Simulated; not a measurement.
**NbRu: what symmetry allows forces and stress to be**

```xyz
2
Lattice="3.1840 0.0000 0.0000 0.0000 3.1840 0.0000 0.0000 0.0000 3.1840" Properties=species:S:1:pos:R:3 pbc="T T T"
Nb    0.0000    0.1500    0.0000
Ru    1.5920    1.5920    1.5920
```

Computed with DFT PBE, scalar-relativistic, plane waves, PAW.

Plane waves to 420 eV, a k mesh through Γ of 12×12×12 on the computed 2-atom cell and Gaussian smearing (0.10 eV); no spin polarisation.

This distorted cell has space group P4mm, with 8 operations.

Without a calculation: in which directions can each atom feel a force?

A force must be left unchanged by every operation that keeps its atom in place, so it lies in the space that those operations leave fixed. Atoms that the group maps onto each other feel forces of one size.
| atom | site symmetry | operations at the site | equivalent to atom | allowed force (Cartesian) |
| --- | --- | --- | --- | --- |
| Nb1 | 4mm | 8 | 1 | along (0.00, 1.00, 0.00) |
| Ru2 | 4mm | 8 | 2 | along (0.00, 1.00, 0.00) |

That leaves 2 independent force components of 6, tied by 1 condition that the forces sum to zero, so 1 remains. A relaxation in this cell that keeps the symmetry moves the atoms in these directions alone.

And the stress tensor?

It must be invariant under the point group, which leaves 2 independent components: yz, xz, xy vanish; xx = zz.

Do the computed values obey this?

Yes. Forces (eV/Å):
```
Nb1  0.000 -0.459  0.000
Ru2  0.000  0.459  0.000
```

Stress (GPa, compression positive, xx yy zz yz xz xy): -0.58 -1.69 -0.58 0.00 0.00 0.00. The program imposes the same operations on density, forces and stress, so this confirms the analysis and is no independent test of the calculation.

Time and hardware: the PBE single point behind this (2 atoms in its input) needed 9.1 s on one thread (processor not recorded). The program was a development build.
